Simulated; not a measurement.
How much do the gradients of SiPbO3 depend on the method?

Cell: a structure deposited in the COD, its atoms then relaxed with PBE in this cell.

Space group P2/c (No. 13); a = 11.2300, b = 7.0800, c = 12.9508 Å, β = 119.57°.

| site | Wyckoff | site symmetry | x | y | z |
| --- | --- | --- | --- | --- | --- |
| Si1 | 4g | 1 | 0.5360 | 0.8715 | 0.1532 |
| Si5 | 4g | 1 | 0.8616 | 0.5929 | 0.3901 |
| Si9 | 4g | 1 | 0.2476 | 0.8212 | 0.9631 |
| Pb13 | 4g | 1 | 0.1269 | 0.9397 | 0.6733 |
| Pb17 | 4g | 1 | 0.4389 | 0.6192 | 0.8490 |
| Pb21 | 4g | 1 | 0.8030 | 0.6935 | 0.0960 |
| O25 | 2c | -1 | 0.0000 | 0.5000 | 0.5000 |
| O27 | 2f | 2 | 0.5000 | 0.7679 | 0.2500 |
| O29 | 4g | 1 | 0.8177 | 0.7670 | 0.4510 |
| O33 | 4g | 1 | 0.3864 | 0.9481 | 0.0442 |
| O37 | 4g | 1 | 0.5970 | 0.7075 | 0.1040 |
| O41 | 4g | 1 | 0.6369 | 0.0511 | 0.2111 |
| O45 | 4g | 1 | 0.9030 | 0.7101 | 0.3030 |
| O49 | 4g | 1 | 0.2474 | 0.5765 | 0.6665 |
| O53 | 4g | 1 | 0.2799 | 0.6307 | 0.9121 |
| O57 | 4g | 1 | 0.1367 | 0.9566 | 0.8571 |

One atom of each set is listed.

First run. Method: Kohn–Sham DFT, PBE, plane waves and PAW, scalar-relativistic, 420 eV cutoff, Γ-centred 2×3×2 k-points, Fermi–Dirac smearing 0.02 eV.

```json
{"site": "Si5", "V_zz (10²¹ V/m²)": "-3.30", "η": "0.65"}
{"site": "Si9", "V_zz (10²¹ V/m²)": "1.92", "η": "0.82"}
{"site": "Pb13", "V_zz (10²¹ V/m²)": "-28.3", "η": "0.97"}
{"site": "Pb17", "V_zz (10²¹ V/m²)": "-26.1", "η": "0.20"}
{"site": "Pb21", "V_zz (10²¹ V/m²)": "-19.33", "η": "0.99"}
{"site": "O25", "V_zz (10²¹ V/m²)": "9.53", "η": "0.19"}
{"site": "O27", "V_zz (10²¹ V/m²)": "7.81", "η": "0.67"}
{"site": "O29", "V_zz (10²¹ V/m²)": "8.45", "η": "0.42"}
{"site": "O33", "V_zz (10²¹ V/m²)": "7.87", "η": "0.62"}
{"site": "O37", "V_zz (10²¹ V/m²)": "4.61", "η": "0.80"}
{"site": "O41", "V_zz (10²¹ V/m²)": "-5.73", "η": "0.84"}
{"site": "O45", "V_zz (10²¹ V/m²)": "4.35", "η": "0.69"}
{"site": "O49", "V_zz (10²¹ V/m²)": "5.34", "η": "0.25"}
{"site": "O53", "V_zz (10²¹ V/m²)": "-5.29", "η": "0.72"}
```

Second run. The same atoms and settings, except that the gradients are read without the response of the frozen cores to their surroundings (frozen_core: stored), which the first run includes.

(1) Given the first result, estimate the second.

Answers

(1) 

```
site    V_zz     η  change of V_zz
 Si5   -3.09  0.64           +0.21
 Si9    1.81  0.83           -0.11
Pb13   -27.1  0.87           +1.20
Pb17   -24.9  0.19           +1.17
Pb21  -18.29  0.88           +1.04
 O25    9.84  0.19           +0.31
 O27    8.05  0.66           +0.24
 O29    8.72  0.42           +0.27
 O33    8.11  0.62           +0.24
 O37    4.77  0.79           +0.16
 O41   -5.90  0.84           -0.17
 O45    4.50  0.69           +0.15
 O49    5.52  0.25           +0.18
 O53   -5.44  0.72           -0.15
```

The largest change of V_zz is on Pb13, from -28.3 to -27.1. In per cent, |V_zz| changes by -6 on Si, -5 to -4 on Pb, +3 on O (all sites that start above 0.5). The table leaves out 2 of the 16 sites, with |V_zz| up to 4.19; their tensors move by 0.14 at most along any direction. The statements above cover all sites.

Spin–orbit coupling is left out, which by the program's warning shifts gradients at and beside heavy atoms such as Pb by some per cent, and by up to a factor of two.

Of two timed runs behind this (inputs of 60 atoms), the shorter took 46 s of wall time and the longer 2.7 min, on 4 threads of Intel Xeon Platinum 8488C (Sapphire Rapids). Launch command: `dft run input.yaml --threads 4 --pin off --max-ram 8192MiB --backend cpu --events-out ev --progress --plain --runs-dir out`. The hosts were shared, and the program was a development build.
